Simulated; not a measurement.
## KAs2Rh2, space group I4/mmm: a conversion between chain and input file, step by step

Computed with the Python package of the program (0.2.0).

Notebook, run cell by cell (the value of a cell's last expression is shown):

In [1]:
```python
import dft as az

XC = "r2scan"
FILLING = "fermi_dirac"
SIGMA = 0.1
```

In [2]:
```python
kas2rh2 = (
    az.Lattice.from_parameters(4.005697, 4.005697, 13.402007, alpha=90, beta=90, gamma=90)
    .space_group(139, hermann_mauguin="I4/mmm")
    .atom("K", (0.0, 0.0, 0.0))
    .atom("As", (0.5, 0.5, 0.147675))
    .atom("Rh", (0.0, 0.5, 0.25))
    .primitive()
)

job = kas2rh2.calculation().functional(XC).occupations(FILLING, width=SIGMA).kpoints(9).forces().stress()
print(job.to_yaml(atoms="all"))
```
```text
crystal:
  lattice:
    - [-2.0028484999999994, 2.0028485000000003, 6.7010035]
    - [2.0028485000000003, -2.0028484999999994, 6.7010035]
    - [2.0028484999999994, 2.0028484999999994, -6.7010035]
  atoms:
    - { symbol: K, position: [0.0, 0.0, 0.0] }
    - { symbol: As, position: [0.647675, 0.647675, 0.0] }
    - { symbol: As, position: [0.352325, 0.352325, 0.0] }
    - { symbol: Rh, position: [0.75, 0.25, 0.5] }
    - { symbol: Rh, position: [0.25, 0.75, 0.5] }
  conventional_axes:
    - [0, 1, 1]
    - [1, 0, 1]
    - [1, 1, 0]
kpoints:
  mp_grid:
    grid: [9, 9, 9]
hamiltonian:
  xc: r2scan
scf:
  occupations:
    method: fermi_dirac
    width: 0.1
output:
  forces: true
  stress: true
```

The input is only written out: it wasn't run, and its settings aren't tested. The structure comes from a database and needn't be a stable phase.

Cost: the run behind this (5 atoms in its input) took 0.3 s on one thread of Arm Neoverse V2. The host was shared with other jobs. The program was a development build.
